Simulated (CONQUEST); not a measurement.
**SnS2 (Berndtite-2T) under changes of volume**

One of the cells (22.432 Å³/atom); the others are scaled copies at fixed shape and fractional positions:

```
CELL_PARAMETERS angstrom
3.63900 0.00000 0.00000
0.00000 5.86800 0.00000
0.00000 0.00000 6.30293
ATOMIC_POSITIONS crystal
Sn 0.00000 0.00000 0.00000
Sn 0.50000 0.00000 0.50000
S 0.00000 0.75000 0.33333
S 0.50000 0.75000 0.83333
S 0.00000 0.25000 0.66667
S 0.50000 0.25000 0.16667
```

* Program: CONQUEST 1.3
* Functional: PBE
* Potentials or basis: PseudoDojo NC PBE, DZ, grid of 36 × 60 × 60 points
* k mesh: 7 × 5 × 4
* Occupations: fermi-dirac, width 0.05 eV
* Spin: no spin polarisation

| volume (Å³/atom) | energy over the lowest point (meV/atom) | pressure (GPa) | gap on the mesh (eV) | largest force (eV/Å) |
| --- | --- | --- | --- | --- |
| 21.086 | 209.70 | 19.7 | 1.63 | 2.325 |
| 21.535 | 158.43 | 16.9 | 1.56 | 2.048 |
| 21.983 | 114.53 | 14.4 | 1.50 | 1.770 |
| 22.432 | ? | ? | ? | ? |
| 22.880 | 46.88 | 10.2 | 1.29 | 1.294 |
| 23.329 | 20.88 | 8.4 | 1.20 | 1.069 |
| 23.778 | 0.00 | 6.6 | 1.12 | 0.844 |

Problem. What does the run at 22.432 Å³/atom give?

Solution. Energy over the lowest point 77.77 meV/atom; pressure 12.0 GPa; gap on the mesh 1.39 eV; largest force 1.514 eV/Å.

Worked out: A Birch-Murnaghan fit of order 3 (a polynomial in V^(-2/3)) to the other rows has no minimum within the range. It gives 77.68 meV/atom at 22.432 Å³/atom, against the run's 77.77, and -dE/dV = 12.1 GPa, against 12.0. A parabola through the other rows of the gap, of slope -4.41 eV per unit of ln V there, gives 1.39 eV, against the run's 1.39.

Energies are extrapolated to zero smearing.

Caveats: the atomic basis is small; spin-orbit coupling is left out, which moves the levels of the heavy elements; an odd mesh through Γ misses points on the zone boundary, where band edges often lie; this functional lacks dispersion, which binds the layers, so the pressure and a relaxed spacing across them are unreliable; the basis of atomic orbitals isn't converged, which shifts pressures, moduli and gaps; forces of over 1 eV/Å show positions far from the minimum, so gaps and moduli don't describe the material at rest (some runs).

Time and hardware: 7 timed runs behind this (PBE equation of state) took 27 to 29 s of wall time each (median 29 s), on one thread of Intel Xeon Platinum 8375C (Ice Lake). Launch command: `Conquest`. The hosts were shared with other jobs, which can slow a run.
